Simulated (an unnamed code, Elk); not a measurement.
**Do Elk and the unnamed code agree on YSb (Fm-3m)?**

```
CELL_PARAMETERS angstrom
0.00000 3.09500 3.09500
3.09500 0.00000 3.09500
3.09500 3.09500 0.00000
ATOMIC_POSITIONS crystal
Y 0.50000 0.50000 0.50000
Sb 0.00000 0.00000 0.00000
```

Cell and positions are as listed in the database, not relaxed. Both programs use PBEsol, scalar-relativistic bands, a 8×8×8 mesh for the density and a 12×12×12 mesh for the levels. Elk 11.2.3 with local patches: APW+lo, RKmax 7.5, extra and conduction local orbitals on the fine mesh. The unnamed code: LAPW with a basis error target of 1 meV/atom.

**Question.** How do the interband spectra along x compare, as means of ε₂ over windows of 3 eV (independent particles; Gaussian lines of σ = 0.15 eV in the unnamed code, Lorentzian lines of half width 0.19 eV in Elk)?

**Answer.** 

```tsv
window (eV)	Elk	unnamed code	unnamed code/Elk
3 to 6	9.81	10.23	1.04
6 to 9	3.51	3.51	1.00
9 to 12	1.22	1.19	0.98
12 to 15	0.45	0.40	0.90
15 to 18	0.15	0.12	0.81
18 to 21	0.09	0.07	–
21 to 24	0.22	0.17	0.78
24 to 27	1.50	1.64	1.09
```

Lorentzian tails move some weight between windows, most of all next to a gap or a strong peak.

Limits of these numbers: the listed cell is idealised, measured hot or off later refinements; these sums move with the mesh, by several per cent and more for small sheets; Fermi surface not resolved by the mesh.

Wall times with 2 atoms in the input: PBEsol band structure in the unnamed code, 1.8 min, on one thread of Arm Neoverse V1. The times give a sense of scale. The hosts were shared, so the times are rough. The unnamed code was a development build.
